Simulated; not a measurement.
The system is MgNi3C.

```
Ni Mg C
1.0
     3.80890    0.00000    0.00000
     0.00000    3.80890    0.00000
     0.00000    0.00000    3.80890
Ni Mg C
3 1 1
Cartesian
  1.9044 1.9044 0.0000
  1.9044 0.0000 1.9044
  0.0000 1.9044 1.9044
  0.0000 0.0000 0.0000
  1.9044 1.9044 1.9044
```

Base run:

```yaml
Program: an electronic-structure code
Functional: PBEsol
Potentials_or_basis: built-in PAW
Cutoff: "420 eV (not typed: the program's choice for these potentials)"
k_mesh: 6 × 6 × 6
Occupations: fermi-dirac, width 0.05 eV
Spin: collinear spin, ferromagnetic start
Starting_moments: "[0.2666666667, 0.2666666667, 0.2666666667, 0.0, 0.0] μB"
Fixed_moment: 0.8 μB
```

Its results: pressure -5.1 GPa; site moments Ni +0.23; Mg -0.00; C +0.06 μB.

Task: The run is repeated on the same cell with these changes: fixed moment from 0.8 μB to 3 μB; moments at the start from [0.27, 0.27, 0.27, 0.0, 0.0] to [1.0, 1.0, 1.0, 0.0, 0.0]. What comes out?

Result: Pressure 0.0 GPa; site moments Ni +0.78; Mg +0.04; C +0.22 μB.

Caveats: the total moment is fixed, so each spin has its own Fermi level; the PAW data sets come from PBE, with cores solved anew for the run's functional, which leaves a small shift of forces and pressure; the thresholds are loose for stress.

Cost: of two timed runs behind this (PBEsol single point; inputs of 5 atoms), the shorter needed 1.3 s of wall time and the longer 1.6 s, on 2 threads of AMD EPYC 9R45 (Zen 5). Launch command: `dft run input.yaml --threads 2 --pin off --max-ram 5632MiB --backend cpu --events-out ev --progress --plain --runs-dir out`. The hosts were shared, so the times are rough. The program was a development build.
